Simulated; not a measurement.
Ti3Nb: the effect of functional

Crystal: Ti3Nb.

```xyz
4
Lattice="-1.9776 1.9776 4.4915 1.9776 -1.9776 4.4915 1.9776 1.9776 -4.4915" Properties=species:S:1:pos:R:3 pbc="T T T"
Nb    0.0000    0.0000    0.0000
Ti    0.0000    0.0000    4.4915
Ti    1.9776    0.0000    2.2458
Ti    0.0000    1.9776    2.2458
```

The cell comes from a database or a generator and needn't be the stable form of this composition.

Alike in all runs:

```yaml
Program: an electronic-structure code
Task: band structure
Potentials_or_basis: all-electron LAPW, scalar-relativistic
Basis_error_allowed: 0.002 eV/atom
k_mesh: 9 × 9 × 9
Occupations: fermi-dirac, width 0.05 eV
Spin: no spin polarisation
```

```csv
functional,cutoff,pressure (GPa)
PBEsol,216 eV (chosen from the basis error),-5.0
LDA,216 eV (chosen from the basis error),?
r2SCAN,217 eV (chosen from the basis error),-0.8
```

Question: What does the run with functional LDA give?

Answer: Pressure -9.2 GPa.

Wall-clock times with 4 atoms in the input: PBEsol band structure, 35 s; LDA band structure, 37 s; r2SCAN band structure, 40 s. They ran on 2 threads of Arm Neoverse V1. This isn't a like-for-like benchmark. The hosts were shared, and the program was a development build.
